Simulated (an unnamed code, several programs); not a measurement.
Al2ZnSe4 (started from an entry of an open crystallographic database), relaxed with PBE in the unnamed code (plane waves, PAW): it is tetragonal, I-4 (No. 82); a = 5.626 Å, c = 10.988 Å in the conventional setting, 24.84 Å³ an atom. Around Al lie 4 Se at 2.42 Å; around Al lie 4 Se at 2.43 Å; around Zn lie 4 Se at 2.50 Å; around Se lie 2 Al at 2.42–2.43 Å and 1 Zn at 2.50 Å. The cell was then scaled with its shape and fractional coordinates held, which makes it stiffer than a relaxed compression. (Simulation; spin polarisation is off.)

```tsv
V (Å³/atom)	E (meV/atom)
23.353	17.91
24.843	0.00
25.588	3.89
26.334	14.66
```

Problem. Pass a cubic E = c₀ + c₁u + c₂u² + c₃u³, with u = V − 25.029 Å³, through these points.

Solution. c₀ = 0.26, c₁ = +2.719, c₂ = 7.044, c₃ = -0.5145 (meV and Å³).

Problem. Where is the minimum, and what bulk modulus follows?

Solution. dE/du = 0 at u = -0.189, so V₀ = 24.84 Å³. B = V₀ d²E/dV² = 24.84 × (2c₂ + 6c₃u) = 24.84 × 14.672 = 364 meV/Å³, and 1 meV/Å³ is 0.16022 GPa: 58 GPa. A third-order Birch-Murnaghan fit to all five points gives 24.84 Å³ and 58 GPa.

Problem. Predict the energy and the pressure at the withheld volume, 24.098 Å³.

Solution. With u = -0.931: E ≈ 4.25 meV and P = −dE/dV ≈ +1.88 GPa. The run gives 4.20 meV and, from its stress, +1.87 GPa.

Timing: 5 of the runs behind this (PBE single point; inputs of 7 atoms) took 13 s of wall time each, on 2 threads of Arm Neoverse V1. Launch command: `dft run input.yaml --threads 2 --pin off --max-ram 3686MiB --backend cpu --events-out ev --progress --plain --runs-dir out`. The hosts were shared, so the times are rough. The unnamed code was a development build.
